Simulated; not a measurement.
A 2-atom cell of NaI started from a crystallographic database, relaxed with r2SCAN, was run in a plane-wave code under altered settings. All numbers are computed, without spin polarisation but where a row says otherwise.

```yaml
crystal:
  lattice:
    - [0.00000, 3.22963, 3.22963]
    - [3.22963, 0.00000, 3.22963]
    - [3.22963, 3.22963, 0.00000]
  atoms:
    - { symbol: Na, position: [0.00000, 0.00000, 0.00000] }
    - { symbol: I, position: [0.50000, 0.50000, 0.50000] }
```

The base run's other keys:
```yaml
kpoints:
  mp_grid: { grid: [4, 4, 4] }
hamiltonian:
  xc: hse06
scf:
  occupations: { method: fixed }
  n_extra_bands: 4
```

It takes 10 iterations with 1363 plane waves at 420 eV and 8 k points, and leaves a mean stress of +0.27 GPa. The gap over this mesh is 4.694 eV. It ran on 4 threads of Arm Neoverse N1, with other jobs on the host.

Outcomes, with energy and stress as changes against the base:

| setting | outcome | ΔF (meV/atom) | Δ mean stress (GPa) | gap on the mesh (eV) | iterations | wall time |
| --- | --- | --- | --- | --- | --- | --- |
| PBE hybrid, exx coeff 0.15, unscreened | converged | – | +0.1 | 4.678 | 9 | 9 s |
| PBE hybrid, exx coeff 0.05, omega 0.2078 1/Å | converged | – | +0.2 | 3.862 | 9 | 9.2 s |
| PBE hybrid, exx coeff 0.4, omega 0.3 1/Å | converged | – | -0.1 | 5.001 | 11 | 10 s |
| scf.exx.ecutfock_ratio: 2 | converged | +0.4 | 0.0 | 4.694 | 10 | 9.9 s |
| PBE hybrid, exx coeff -0.2, omega 0.1 1/Å | refused | – | – | – | – | 0.04 s |
| scf.occupations: methfessel_paxton 0.2 | converged | 0.0 | 0.0 | 4.694 | 10 | 9.9 s |

A dash marks a value that wasn't obtained or can't be compared. Stress is positive in compression. The base took 9.8 s.

- PBE hybrid, exx coeff 0.15, unscreened. That is 15 % exact exchange, at all ranges, against HSE06's 25 % screened at 0.208 1/Å. The mean stress moves by +0.1 GPa and the gap on the mesh by -0.016 eV (to 4.678). Totals of different functionals aren't comparable.
- PBE hybrid, exx coeff 0.05, omega 0.2078 1/Å. That is 5 % exact exchange, screened with ω = 0.2078 1/Å, against HSE06's 25 % screened at 0.208 1/Å. The mean stress moves by +0.2 GPa and the gap on the mesh by -0.832 eV (to 3.862). Totals of different functionals aren't comparable.
- PBE hybrid, exx coeff 0.4, omega 0.3 1/Å. That is 40 % exact exchange, screened with ω = 0.3 1/Å, against HSE06's 25 % screened at 0.208 1/Å. The mean stress moves by -0.1 GPa and the gap on the mesh by +0.307 eV (to 5.001). Totals of different functionals aren't comparable.
- PBE hybrid, exx coeff -0.2, omega 0.1 1/Å. The program doesn't start. Error: invalid value for `hamiltonian.xc.exx.coeff`: must be finite and in (0, 1]; got -0.2

Within 1 meV an atom, 0.1 GPa and 0.005 eV of the base stay: scf.exx.ecutfock_ratio: 2; scf.occupations: methfessel_paxton 0.2.

No spin-orbit coupling is included; it can move band edges with weight on the heavy atoms by tenths of an eV.

The program warns that its thresholds are loose for a hybrid's stress.

The meshes of the hybrids are coarse, so their gaps aren't converged to the digits shown.
